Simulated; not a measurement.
YAs (started from an entry of an open crystallographic database), relaxed with r2SCAN: 5 runs, each a construction of maximally localised Wannier functions. Space group Fm-3m (No. 225), cubic; conventional cell a = 5.826 Å, 24.71 Å³ an atom. Y is surrounded by 6 As at 2.91 Å; As is surrounded by 6 Y at 2.91 Å. No spin polarisation and no zero-point or thermal motion.

```
Y As
1.0
     0.00000    2.91280    2.91280
     2.91280    0.00000    2.91280
     2.91280    2.91280    0.00000
Y As
1 1
Direct
  0.50000 0.50000 0.50000
  0.00000 0.00000 0.00000
```

Windows count from the Fermi level (the cell has no gap); a dash means that no such window was set (without an outer window there is no disentanglement). Rows marked drawn have settings drawn at random (some not listed).

| functional | SCF mesh | trial orbitals | functions | mesh | window (eV) | frozen (eV) | settings | Ω total (Å²) | Ω invariant (Å²) | largest spread (Å²) | least projectability |
| --- | --- | --- | --- | --- | --- | --- | --- | --- | --- | --- | --- |
| PBE | 6×6×6 | As s, As p | 4 | 6×6×6 | – | – | chosen | 11.29 | 9.52 | 2.82 | 0.77 |
| PBE | 6×6×6 | As s, As p | 4 | 4×4×4 | – | – | chosen | 9.73 | 8.12 | 2.43 | 0.80 |
| PBE | 6×6×6 | As p | 3 | 6×6×6 | – | – | chosen | 11.10 | 10.69 | 3.70 | 0.77 |
| r2SCAN | 6×6×6 | As s, As p | 4 | 6×6×6 | – | – | chosen | 10.70 | 8.98 | 2.68 | 0.80 |
| PBE | 6×6×6 | Y d, As p | 8 | 6×6×6 | -17.5 to +9.9 | – | drawn | 18.56 | 17.71 | 2.44 | 0.62 |

For As s, As p with PBE the spread goes 9.73 Å² (4×4×4), 11.29 Å² (6×6×6).

The runs are scalar-relativistic, without spin-orbit coupling.

Run times: 5 timed runs behind this (inputs of 2 atoms) took 1.7 to 5.2 s of wall time each (median 2.4 s), on 4 threads of Arm Neoverse N1. Launch command: `dft run input.yaml --threads 4 --pin off --max-ram 3686MiB --backend cpu --events-out ev --progress --plain --runs-dir out`. The hosts were shared, and the program was a development build.
